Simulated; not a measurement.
**TaO$_{2}$: a faulty run and its cure**

Someone meant to compute TaO$_{2}$ with PBE, plane waves and PAW and wrote this input.

```yaml
crystal:
  lattice:
    - [5.007146, 0.0, 0.0]
    - [0.0, 5.007146, 0.0]
    - [0.0, 0.0, 2.876101]
  atoms:
    - { symbol: Ta, position: [0.0, 0.0, 0.5] }
    - { symbol: Ta, position: [0.5, 0.5, 0.0] }
    - { symbol: O, position: [0.714724, 0.285276, 0.5] }
    - { symbol: O, position: [0.285276, 0.714724, 0.5] }
    - { symbol: O, position: [0.214724, 0.214724, 0.0] }
    - { symbol: O, position: [0.785276, 0.785276, 0.0] }
basis:
  ecutwfc: 420
kpoints:
  mp_grid: { grid: [8, 8, 12] }
hamiltonian:
  xc: pbe
scf:
  occupations: { method: gaussian, width: 0.1 }
  max_iter: 12
  convergence: { dr2_threshold: "1e-19 eV" }
output:
  forces: true
  stress: true
  eigenvalues: true
```

Command:

```bash
dft run input.yaml --threads 1 --pin off --max-ram 2560MiB --backend cpu --events-out ev --progress --plain --runs-dir out
```

Output, shortened (HF is the Harris–Foulkes energy, dr2 the density residual in eV):

```text
Pseudopotential: Ta, paw, valence charge 13, recommended cutoff 420 eV (normal)
Pseudopotential: O, paw, valence charge 6, recommended cutoff 420 eV (normal)
Crystal: 6 atoms, lattice volume = 72.108 Å³
Basis set: ecut = 420 eV, 1413 PW (Γ), exchange–correlation on 72×72×40 points (8 copies of the dense FFT grid, shifted against one another)
Bands: 31, of which v1, the nominal top of the filled ones, is band 25 counted from 1 (24 counted from 0)
Symmetry: 16 space group operations
Space group: P42/mnm (ITA 136), of the structure as read, at distance tolerance 4.2e-5 Å
k-points: 105 of 768
Initial density: superposition of atomic densities, corrected by the library's trained network
SCF iter   1: HF=-22139.764160 eV  Δρ=5.18e-3  dr2=1.05e-2
SCF iter   2: HF=-22139.763168 eV  Δρ=1.59e-3  dr2=8.69e-4
SCF iter   3: HF=-22139.763033 eV  Δρ=4.46e-4  dr2=1.08e-4
SCF iter   4: HF=-22139.763032 eV  Δρ=1.23e-4  dr2=7.08e-6
   ...
SCF iter  10: HF=-22139.762997 eV  Δρ=8.24e-9  dr2=1.87e-14
SCF iter  11: HF=-22139.762997 eV  Δρ=1.83e-9  dr2=1.37e-15
SCF iter  12: HF=-22139.762997 eV  Δρ=3.48e-10  dr2=4.92e-17
Error: did not converge after 12 iterations: dr2 = 4.92e-17 (threshold 1.00e-19), under the density mixer `msr1`, which `scf.mixing.algorithm: auto` chose by the deck's other keys (type `scf.mixing.algorithm: msr1` to keep it); raise `scf.max_iter`, which need not help a stalled SCF …
```

Task: Name the fault and the cure.

Result: The fault is an SCF threshold too tight for the iterations allowed. The residual can't fall so far within the iterations allowed. The cure is the default threshold.

Mended input, as a difference:

```diff
 scf:
-  max_iter: 12
-  convergence: { dr2_threshold: "1e-19 eV" }
```

With the mended input the run converges and gives a pressure of -1.12 GPa, a largest force of 0.078 eV/Å, no gap.

The mended run took 24 s on 1 thread of Intel(R) Xeon(R) Processor @ 2.50GHz (Skylake/Cascade Lake) (shared host), peak memory 0.46 GiB.